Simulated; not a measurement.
Crystal: SiRu.

```
Ru Si
1.0
     2.91612    0.00000    0.00000
     0.00000    2.91612    0.00000
     0.00000    0.00000    2.91612
Ru Si
1 1
Direct
  0.00000 0.00000 0.00000
  0.50000 0.50000 0.50000
```

The cell comes from a database or a generator and needn't be the stable form of this composition.

Program: an electronic-structure code. Alike in all runs: cell as given; k mesh 9 × 9 × 9.

Task: Order these runs on this cell by their pressure, lowest first.
A. level PBEsol+D3(BJ)+ATM; potentials or basis PseudoDojo PBEsol stringent; spin SOC, no magnetisation; cutoff (eV) 1143; smearing methfessel-paxton 0.1 eV; driver chain; points for each segment of the path 14
B. level LDA+U; potentials or basis built-in PAW polarizable; spin off; U Ru d U = 5 eV; cutoff (eV) 420; smearing fixed; driver chain; hubbard projectors ortho-atomic; double counting fll (the default)
C. level BPBE; potentials or basis built-in PAW large core; spin non-collinear, ferromagnetic start; cutoff (eV) 420; smearing cold 0.1 eV; driver calculator; other keys scf.convergence.dr2_threshold = 1e-06; accuracy = medium

Result: B (-10.7 GPa), A (-6.4 GPa), C (6.2 GPa).

Caveats: the potentials were made for another functional, which shifts forces and pressure (some runs); this set keeps more shells in the core, which shifts pressures and gaps (some runs); the starting moments weren't kept (some runs); the thresholds are loose for stress (some runs); U without spin polarisation on a metal has little footing (some runs); the U is typed as a test and isn't derived for this compound (some runs); pairwise dispersion overbinds metals, which lowers pressure and volume (some runs).

Timing: 3 timed runs behind this (inputs of 2 atoms) took 2.4 to 20 s of wall time each, on 2 threads of Arm Neoverse V1. Of these: BPBE single point, 3.6 s. The hosts were shared, so the times are rough. The program was a development build.
